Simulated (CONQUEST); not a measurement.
Ge:

```
Ge
1.0
     3.99759    0.00000    0.00000
     0.00000    6.59938    0.00000
     0.00000    0.00000    6.92402
Ge
8
Direct
  0.00000 0.93710 0.66667
  0.50000 0.93710 0.16667
  0.00000 0.43710 0.33333
  0.50000 0.43710 0.83333
  0.00000 0.56290 0.66667
  0.50000 0.56290 0.16667
  0.00000 0.06290 0.33333
  0.50000 0.06290 0.83333
```

This isn't the form of Ge at room conditions, which is diamond.

- Program: CONQUEST 1.3
- Task: single point
- Functional: PBE
- Potentials or basis: PseudoDojo NC PBE, DZP, grid cutoff 120 Ha
- k mesh: 7 × 4 × 4
- Occupations: fermi-dirac, width 0.05 eV
- Spin: no spin polarisation

On this cell: pressure 3.5 GPa; largest force 0.040 eV/Å; band gap on the k mesh 0.11 eV.

The same run follows on a disturbed copy (atoms moved at random, drawn with an rms of 0.05 Å):

```xyz
8
Lattice="3.9976 0.0000 0.0000 0.0000 6.5994 0.0000 0.0000 0.0000 6.9240" Properties=species:S:1:pos:R:3 pbc="T T T"
Ge    0.0035    6.2007    4.5977
Ge    2.0023    6.2007    1.1357
Ge    0.0015    2.8595    2.3460
Ge    2.0003    2.8595    5.8080
Ge    1.9936    3.7435    1.1896
Ge    3.9924    3.7435    4.6517
Ge    1.9602    0.4037    5.7924
Ge    3.9590    0.4037    2.3304
```

Task: What does the disturbed cell give?

Result: The energy moves by +7.5 meV/atom; pressure 3.5 GPa; largest force 0.656 eV/Å; band gap on the k mesh 0.05 eV.

Forces in eV/Å, atoms in the order of the input:
```
Ge  -0.432 -0.152  0.469
Ge  -0.432 -0.152  0.469
Ge  -0.084  0.358 -0.020
Ge  -0.084  0.358 -0.020
Ge   0.074 -0.353 -0.008
Ge   0.074 -0.353 -0.008
Ge   0.431  0.148 -0.454
Ge   0.431  0.148 -0.454
```

Stress tensor (GPa, compression positive):
```
 2.80  0.46  0.48
 0.46  3.70 -0.37
 0.48 -0.37  3.97
```

Caveats: the box holds several primitive cells, so bands are folded and the points are those of the box's own zone; an odd mesh through Γ misses points on the zone boundary, where band edges often lie; the basis of atomic orbitals isn't converged, which shifts pressures, moduli and gaps.

Of two timed runs behind this (PBE single point), the shorter took 45 s of wall time and the longer 49 s, on one thread of AMD EPYC 9R45 (Zen 5). Launch command: `Conquest`. The hosts were shared with other jobs.
